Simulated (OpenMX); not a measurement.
# Bi (P-1) in OpenMX: convergence with VNA

Aim: find how far VNA must go before the results for Bi settle, at LDA. This setting moves, with any that are tied to it; all else stays.

All numbers are computed with OpenMX 3.8.5; they aren't measurements. Logs are shortened: lines on timing, memory, paths and dates and some standing lists are left out, and cuts for length are marked.

### 1 The cell of the first run

The typed cell holds 2 atoms: a = 4.689 Å, b = 4.689 Å, c = 3.359 Å, α = 106.21°, β = 106.21°, γ = 83.84°.

This isn't the form of Bi at room conditions, which is rhombohedral.

The cell isn't the ideal one: atoms moved at random, drawn with an rms of 0.05 Å.

### 2 With VNA 1 3

Contents of Bi.dat:

```
System.CurrrentDirectory             ./
System.Name                          Bi
DATA.PATH                            ./DFT_DATA13
level.of.stdout                      1
level.of.fileout                     1
Species.Number                       1
<Definition.of.Atomic.Species
  Bi  Bi8.0-s3p2d2           Bi_CA13
Definition.of.Atomic.Species>

Atoms.Number                         2
Atoms.SpeciesAndCoordinates.Unit     FRAC
<Atoms.SpeciesAndCoordinates
    1  Bi    0.7586100000    0.7530000000    0.8493770000   7.500  7.500
    2  Bi    0.2472320000    0.2518280000    0.1572460000   7.500  7.500
Atoms.SpeciesAndCoordinates>

Atoms.UnitVectors.Unit               Ang
<Atoms.UnitVectors
     3.4885980000   -3.1325780000    0.0000000000
     3.4885980000    3.1325780000    0.0000000000
    -1.2602350000    0.0000000000    3.1135500000
Atoms.UnitVectors>

scf.XcType                           LDA
scf.SpinPolarization                 off
scf.ElectronicTemperature            580.226
scf.energycutoff                     500.0
scf.maxIter                          100
scf.EigenvalueSolver                 band
scf.Kgrid                            5 5 7
scf.Mixing.Type                      rmm-diisk
scf.Init.Mixing.Weight               0.05
scf.Min.Mixing.Weight                0.001
scf.Max.Mixing.Weight                0.3
scf.Mixing.History                   25
scf.Mixing.StartPulay                8
scf.criterion                        1.0e-8
scf.stress.tensor                    on
MD.Type                              nomd
scf.BufferL.VNA                      1
scf.RadialF.VNA                      3
```

Potentials or basis: OpenMX 2013 LDA set, Bi8.0-s3p2d2, grid cutoff 500 Ry.

Started as:

```sh
> openmx Bi.dat -nt 1 > Bi.std
```

Bi.out:

```text
Required cutoff energy (Ryd) for 3D-grids = 500.0000
      Used cutoff energy (Ryd) for 3D-grids = 491.3441, 491.3441, 502.9085
  Num. of grids of a-, b-, and c-axes = 60, 60, 42

  Num.Grid1.    60
  Num.Grid2.    60
  Num.Grid3.    42

  Cell_Volume =    459.235199394639 (Bohr^3)
  GridVol     =      0.003037269837 (Bohr^3)
  Cell vectors (bohr) of the grid cell (gtv)
    gtv_a =  0.109874905072, -0.098661900964,  0.000000000000
    gtv_b =  0.109874905072,  0.098661900964,  0.000000000000
    gtv_c = -0.056702353124,  0.000000000000,  0.140089436946
    |gtv_a| =  0.147670800995
    |gtv_b| =  0.147670800995
    |gtv_c| =  0.151129769383

***********************************************************

***********************************************************
                  SCF history at MD= 1
***********************************************************

   SCF=   1  NormRD=  1.000000000000  Uele= -25.052537373184
   SCF=   2  NormRD=  0.936117380358  Uele= -25.097283773461
   SCF=   3  NormRD=  0.661457422051  Uele= -25.298199314819
   SCF=   4  NormRD=  0.469243234643  Uele= -25.427384609306
   SCF=   5  NormRD=  0.333528260981  Uele= -25.510993796634
   SCF=   6  NormRD=  0.237280398217  Uele= -25.565481628521
   SCF=   7  NormRD=  0.168874276747  Uele= -25.601242981909
   SCF=   8  NormRD=  0.120206688573  Uele= -25.624880518813
   SCF=   9  NormRD=  0.003573347689  Uele= -25.675844329505
   SCF=  10  NormRD=  0.001075555188  Uele= -25.673765992704
   SCF=  11  NormRD=  0.000333914162  Uele= -25.673875556177
   SCF=  12  NormRD=  0.000010352697  Uele= -25.673841390737
   SCF=  13  NormRD=  0.000003332100  Uele= -25.673840444302
   SCF=  14  NormRD=  0.000001856896  Uele= -25.673840312281
   SCF=  15  NormRD=  0.000000296282  Uele= -25.673840381220
   SCF=  16  NormRD=  0.000000037105  Uele= -25.673840404866
   SCF=  17  NormRD=  0.000000003349  Uele= -25.673840413460

***********************************************************
        Total energy (Hartree) at MD = 1
***********************************************************

  Uele.        -25.673840413460

  Ukin.         89.211863853568
  UH0.       -1602.855125072685
  UH1.           0.013697117362
  Una.         -77.629609365045
  Unl.         -12.625935737427
  Uxc0.        -15.064034038104
  Uxc1.        -15.064034038104
  Ucore.      1480.102334714234
  Uhub.          0.000000000000
  Ucs.           0.000000000000
  Uzs.           0.000000000000
  Uzo.           0.000000000000
  Uef.           0.000000000000
  UvdW           0.000000000000
  Utot.       -153.910842566200

  Note:

  Utot = Ukin+UH0+UH1+Una+Unl+Uxc0+Uxc1+Ucore+Uhub+Ucs+Uzs+Uzo+Uef+UvdW

  Uene:   band energy
  Ukin:   kinetic energy
  UH0:    electric part of screened Coulomb energy
  UH1:    difference electron-electron Coulomb energy
  Una:    neutral atom potential energy
  Unl:    non-local potential energy
  Uxc0:   exchange-correlation energy for alpha spin
  Uxc1:   exchange-correlation energy for beta spin
  Ucore:  core-core Coulomb energy
  Uhub:   LDA+U energy
  Ucs:    constraint energy for spin orientation
  Uzs:    Zeeman term for spin magnetic moment
  Uzo:    Zeeman term for orbital magnetic moment
  Uef:    electric energy by electric field
  UvdW:   semi-empirical vdW energy

  (see also PRB 72, 045121(2005) for the energy contributions)

  Chemical potential (Hartree)      -0.296681317306

***********************************************************
           Eigenvalues (Hartree) of SCF KS-eq.
***********************************************************

   Chemical Potential (Hatree) =  -0.29668131730584
   Number of States            =  30.00000000000000
   Eigenvalues
              Up-spin           Down-spin

   kloop=0
   k1=  -0.40000 k2=  -0.40000 k3=  -0.42857

    1   -1.32089273711685  -1.32089273711685
    2   -0.98904220599892  -0.98904220599892
    3   -0.98756541476965  -0.98756541476965
    4   -0.98702556652585  -0.98702556652585
    5   -0.98636879874805  -0.98636879874805
    6   -0.98608198551085  -0.98608198551085
[... 16 lines left out ...]
   23   -0.01408812106137  -0.01408812106137
   24    0.04779023523459   0.04779023523459
   [... 14 higher levels ...]

   kloop=1
   k1=  -0.40000 k2=  -0.40000 k3=  -0.28571

    1   -0.98869142396869  -0.98869142396869
    2   -0.98713946191684  -0.98713946191684
    3   -0.98684645035432  -0.98684645035432
    4   -0.98649876995046  -0.98649876995046
    5   -0.98592363954199  -0.98592363954199
    6   -0.98526917194805  -0.98526917194805
[... 16 lines left out ...]
   23    0.00832963482152   0.00832963482152
   24    0.09932758881764   0.09932758881764
   [... 14 higher levels ...]

   [... 85 further k-points ...]

   kloop=87
   k1=   0.00000 k2=  -0.00000 k3=   0.00000

    1   -0.99208684319618  -0.99208684319618
    2   -0.98944446204171  -0.98944446204171
    3   -0.98927491898763  -0.98927491898763
    4   -0.98802840751826  -0.98802840751826
    5   -0.98505829211195  -0.98505829211195
    6   -0.98450271475668  -0.98450271475668
[... 16 lines left out ...]
   23    0.00294913086908   0.00294913086908
   24    0.08700945826955   0.08700945826955
   [... 14 higher levels ...]

***********************************************************
                   Mulliken populations
***********************************************************

  Total spin moment (muB)   0.000000000

                    Up spin      Down spin     Sum           Diff
      1   Bi      7.499971767  7.499971767  14.999943533   0.000000000
      2   Bi      7.500028233  7.500028233  15.000056467   0.000000000

 Sum of MulP: up   =    15.00000 down          =    15.00000
              total=    30.00000 ideal(neutral)=    30.00000

  Decomposed Mulliken populations

    1   Bi          Up spin      Down spin     Sum           Diff
            multiple
  s           0    0.941276861  0.941276861   1.882553722   0.000000000
   sum over m      0.941276861  0.941276861   1.882553722   0.000000000
  s           1    0.221823528  0.221823528   0.443647055   0.000000000
   sum over m      0.221823528  0.221823528   0.443647055   0.000000000
  s           2   -0.002321305 -0.002321305  -0.004642610   0.000000000
   sum over m     -0.002321305 -0.002321305  -0.004642610   0.000000000
   sum over m+mul  1.160779084  1.160779084   2.321558168   0.000000000
  px          0    0.126808281  0.126808281   0.253616562   0.000000000
  py          0    0.130952779  0.130952779   0.261905557   0.000000000
  pz          0    0.152780657  0.152780657   0.305561313   0.000000000
   sum over m      0.410541716  0.410541716   0.821083433   0.000000000
  px          1    0.125104897  0.125104897   0.250209793   0.000000000
  py          1    0.132318637  0.132318637   0.264637275   0.000000000
  pz          1    0.213740963  0.213740963   0.427481925   0.000000000
   sum over m      0.471164497  0.471164497   0.942328993   0.000000000
   sum over m+mul  0.881706213  0.881706213   1.763412426   0.000000000
  d3z^2-r^2   0    1.002864628  1.002864628   2.005729256   0.000000000
  dx^2-y^2    0    1.002983859  1.002983859   2.005967719   0.000000000
  dxy         0    1.002614541  1.002614541   2.005229082   0.000000000
  dxz         0    1.002750434  1.002750434   2.005500868   0.000000000
  dyz         0    1.002915132  1.002915132   2.005830265   0.000000000
   sum over m      5.014128595  5.014128595  10.028257190   0.000000000
  d3z^2-r^2   1    0.139210853  0.139210853   0.278421707   0.000000000
  dx^2-y^2    1    0.141914142  0.141914142   0.283828284   0.000000000
  dxy         1    0.029194893  0.029194893   0.058389786   0.000000000
  dxz         1    0.083473797  0.083473797   0.166947594   0.000000000
  dyz         1    0.049564189  0.049564189   0.099128378   0.000000000
   sum over m      0.443357875  0.443357875   0.886715749   0.000000000
   sum over m+mul  5.457486470  5.457486470  10.914972939   0.000000000

    2   Bi          Up spin      Down spin     Sum           Diff
            multiple
  s           0    0.941272053  0.941272053   1.882544107   0.000000000
   sum over m      0.941272053  0.941272053   1.882544107   0.000000000
  s           1    0.221827066  0.221827066   0.443654133   0.000000000
   sum over m      0.221827066  0.221827066   0.443654133   0.000000000
  s           2   -0.002320009 -0.002320009  -0.004640018   0.000000000
   sum over m     -0.002320009 -0.002320009  -0.004640018   0.000000000
   sum over m+mul  1.160779111  1.160779111   2.321558221   0.000000000
  px          0    0.126800729  0.126800729   0.253601459   0.000000000
  py          0    0.130946389  0.130946389   0.261892778   0.000000000
  pz          0    0.152797923  0.152797923   0.305595847   0.000000000
   sum over m      0.410545042  0.410545042   0.821090083   0.000000000
  px          1    0.125114587  0.125114587   0.250229174   0.000000000
  py          1    0.132323592  0.132323592   0.264647185   0.000000000
  pz          1    0.213747362  0.213747362   0.427494724   0.000000000
   sum over m      0.471185542  0.471185542   0.942371083   0.000000000
   sum over m+mul  0.881730583  0.881730583   1.763461166   0.000000000
  d3z^2-r^2   0    1.002867170  1.002867170   2.005734341   0.000000000
  dx^2-y^2    0    1.002983438  1.002983438   2.005966875   0.000000000
  dxy         0    1.002614695  1.002614695   2.005229390   0.000000000
  dxz         0    1.002749790  1.002749790   2.005499579   0.000000000
  dyz         0    1.002915177  1.002915177   2.005830355   0.000000000
   sum over m      5.014130270  5.014130270  10.028260540   0.000000000
  d3z^2-r^2   1    0.139227014  0.139227014   0.278454028   0.000000000
  dx^2-y^2    1    0.141909076  0.141909076   0.283818152   0.000000000
  dxy         1    0.029196829  0.029196829   0.058393659   0.000000000
  dxz         1    0.083486803  0.083486803   0.166973607   0.000000000
  dyz         1    0.049568547  0.049568547   0.099137093   0.000000000
   sum over m      0.443388269  0.443388269   0.886776539   0.000000000
   sum over m+mul  5.457518539  5.457518539  10.915037079   0.000000000

***********************************************************
       xyz-coordinates (Ang) and forces (Hartree/Bohr)
***********************************************************

<coordinates.forces
  2
    1    Bi     4.20298  -0.01757   2.64458   0.865658288491 -0.284675387365 -0.124902208593
    2    Bi     1.54285   0.01440   0.48959  -0.865385528708  0.284744250120  0.125648806644
coordinates.forces>

***********************************************************
       Fractional coordinates of the final structure
***********************************************************

     1     Bi     0.75861000000000   0.75300000000000   0.84937700000000
     2     Bi     0.24723200000000   0.25182800000000   0.15724600000000
```

It took 86 s on 1 thread of Arm Neoverse V1, shared host; peak memory 1.2 GiB.

Results:

| Property | Result |
| --- | --- |
| Free energy | -4188.1458 eV |
| Pressure | -2203.5 GPa |
| Largest force | 47.297 eV/Å |
| Band gap on the k mesh | none (metal or under the smearing width) |

### 3 With VNA 2 4

Changes to Bi.dat since step 2:

```diff
@@ -40,3 +40,3 @@
 MD.Type                              nomd
-scf.BufferL.VNA                      1
-scf.RadialF.VNA                      3
+scf.BufferL.VNA                      2
+scf.RadialF.VNA                      4
```

Potentials or basis: OpenMX 2013 LDA set, Bi8.0-s3p2d2, grid cutoff 500 Ry.

Started as:

```sh
> openmx Bi.dat -nt 1 > Bi.std
```

Wall time 84 s (1 thread of Arm Neoverse V1, shared host); peak memory 1.2 GiB.

What came out:

```
Free energy            : -4129.3168 eV
Pressure               : -30.9 GPa
Largest force          : 0.969 eV/Å
Band gap on the k mesh : none (metal or under the smearing width)
```

### 4 With VNA 3 6

Changes to Bi.dat since step 3:

```diff
@@ -40,3 +40,3 @@
 MD.Type                              nomd
-scf.BufferL.VNA                      2
-scf.RadialF.VNA                      4
+scf.BufferL.VNA                      3
+scf.RadialF.VNA                      6
```

Started as:

```sh
> openmx Bi.dat -nt 1 > Bi.std
```

It took 81 s on 1 thread of Arm Neoverse V1, shared host; peak memory 1.2 GiB.

Results:

```
Free energy            : -4129.1019 eV
Pressure               : -2.8 GPa
Largest force          : 0.103 eV/Å
Band gap on the k mesh : none (metal or under the smearing width)
```

### 5 With VNA 4 8

Changes to Bi.dat since step 4:

```diff
@@ -40,3 +40,3 @@
 MD.Type                              nomd
-scf.BufferL.VNA                      3
-scf.RadialF.VNA                      6
+scf.BufferL.VNA                      4
+scf.RadialF.VNA                      8
```

Started as:

```sh
> openmx Bi.dat -nt 1 > Bi.std
```

Wall time 84 s (1 thread of Arm Neoverse V1, shared host); peak memory 1.2 GiB.

What came out:

```yaml
Free_energy: -4129.0902 eV
Pressure: -2.7 GPa
Largest_force: 0.103 eV/Å
Band_gap_on_the_k_mesh: none (metal or under the smearing width)
```

### 6 With VNA 5 10

Changes to Bi.dat since step 5:

```diff
@@ -40,3 +40,3 @@
 MD.Type                              nomd
-scf.BufferL.VNA                      4
-scf.RadialF.VNA                      8
+scf.BufferL.VNA                      5
+scf.RadialF.VNA                      10
```

Potentials or basis: OpenMX 2013 LDA set, Bi8.0-s3p2d2, grid cutoff 500 Ry.

Started as:

```sh
> openmx Bi.dat -nt 1 > Bi.std
```

It took 87 s on 1 thread of Arm Neoverse V1, shared host; peak memory 1.2 GiB.

Results:

- Free energy: -4129.0877 eV
- Pressure: -2.7 GPa
- Largest force: 0.104 eV/Å
- Band gap on the k mesh: none (metal or under the smearing width)

### 7 With VNA 6 12

Changes to Bi.dat since step 6:

```diff
@@ -40,3 +40,3 @@
 MD.Type                              nomd
-scf.BufferL.VNA                      5
-scf.RadialF.VNA                      10
+scf.BufferL.VNA                      6
+scf.RadialF.VNA                      12
```

Started as:

```sh
> openmx Bi.dat -nt 1 > Bi.std
```

Wall time 89 s (1 thread of Arm Neoverse V1, shared host); peak memory 1.3 GiB.

What came out:

```yaml
Free_energy: -4129.0872 eV
Pressure: -2.7 GPa
Largest_force: 0.103 eV/Å
Band_gap_on_the_k_mesh: none (metal or under the smearing width)
```

### 8 With VNA 6 16

Changes to Bi.dat since step 7:

```diff
@@ -41,2 +41,2 @@
 scf.BufferL.VNA                      6
-scf.RadialF.VNA                      12
+scf.RadialF.VNA                      16
```

Started as:

```sh
> openmx Bi.dat -nt 1 > Bi.std
```

Wall time 93 s (1 thread of Arm Neoverse V1, shared host); peak memory 1.2 GiB.

It converged, with:

```yaml
Free_energy: -4129.0871 eV
Pressure: -2.7 GPa
Largest_force: 0.103 eV/Å
Band_gap_on_the_k_mesh: none (metal or under the smearing width)
```

### 9 Result

| VNA | energy less the tightest run, at zero smearing (meV/atom) | pressure (GPa) | largest force (eV/Å) | SCF cycles | CPU time (s) | peak memory (GiB) |
| --- | --- | --- | --- | --- | --- | --- |
| 1 3 | -29526.57 | -2203.48 | 47.297 | 17 | 86 | 1.2 |
| 2 4 | -115.02 | -30.86 | 0.969 | 16 | 84 | 1.2 |
| 3 6 | -7.38 | -2.82 | 0.103 | 15 | 80 | 1.2 |
| 4 8 | -1.50 | -2.73 | 0.103 | 15 | 84 | 1.2 |
| 5 10 | -0.26 | -2.71 | 0.104 | 15 | 87 | 1.2 |
| 6 12 | -0.01 | -2.71 | 0.103 | 15 | 89 | 1.3 |
| 6 16 | 0.00 | -2.71 | 0.103 | 15 | 93 | 1.2 |

Against the tightest run, the energy stays within 1 meV/atom from 5 10 on; the pressure stays within 0.1 GPa from 4 8 on; the largest force stays within 0.005 eV/Å from 3 6 on. The tightest run that finished is the yardstick and may itself not be fully converged.

Caveats: spin-orbit coupling is left out, which moves the levels of the heavy elements; the basis of atomic orbitals isn't converged, which shifts pressures, moduli and gaps.
